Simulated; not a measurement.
The elements of this relaxed crystal are hidden behind letters.

```
lattice vectors (Å)
   5.7432    0.0000    0.0000
   0.0000    5.7432    0.0000
   0.0000    0.0000    5.7432
fractional positions
X 0.0000 0.0000 0.0000
X 0.5000 0.0000 0.5000
X 0.5000 0.5000 0.0000
X 0.0000 0.5000 0.5000
Z 0.3909 0.3909 0.3909
Z 0.1091 0.6091 0.8909
Z 0.8909 0.1091 0.6091
Z 0.6091 0.8909 0.1091
Z 0.6091 0.6091 0.6091
Z 0.8909 0.3909 0.1091
Z 0.1091 0.8909 0.3909
Z 0.3909 0.1091 0.8909
```

All numbers below come from DFT PBE, scalar-relativistic, plane waves, PAW. The final run on the 12-atom cell used 420 eV, a Γ-centred 8×8×8 mesh, 0.10 eV smearing and no spin polarisation.

| Item | Value |
| --- | --- |
| Space group | Pa-3 (No. 205) |
| Conventional cell | a = 5.743 Å |
| Volume per atom | 15.79 Å³ |
| Density | 3.16 g/cm³ |
| Energy over the elements | −0.14 eV/atom |
| Gap on the 8×8×8 mesh of the 12-atom cell | 0 eV (a metal) |

Energies are uncorrected and count from the elements' standard states at the same level.

Task: X is a p-block element of period 3 and Z is a p-block element of period 3. Which elements are they?

Result: X = Si, Z = P, so the formula is SiP2, here in the pyrite type. Density times volume gives a mean mass of 3.16 × 15.79/1.6605 = 30.0 u per atom, and this set has 30.0 u. Among the elements that the hints allow, noble gases aside, only these give it. Si is surrounded by 6 P at 2.41 Å; around P lie 1 P at 2.17 Å and 3 Si at 2.41 Å.

A later test with randomly moved atoms came back to the same energy, though modes that don't fit the test's cell weren't probed.

Wall times with 12 atoms in the input, where recorded: PBE single point, 3.3 s; PBE cell relaxation (2 runs), 16 to 39 s each. They ran on one thread of Intel Xeon 6975P-C (Granite Rapids). Launch command: `dft run input.yaml --threads 1 --pin off --max-ram 2560MiB --backend cpu --events-out ev --progress --plain --runs-dir out`. The times give a sense of scale, and aren't a controlled comparison. The hosts were shared with other jobs. The program was a development build.
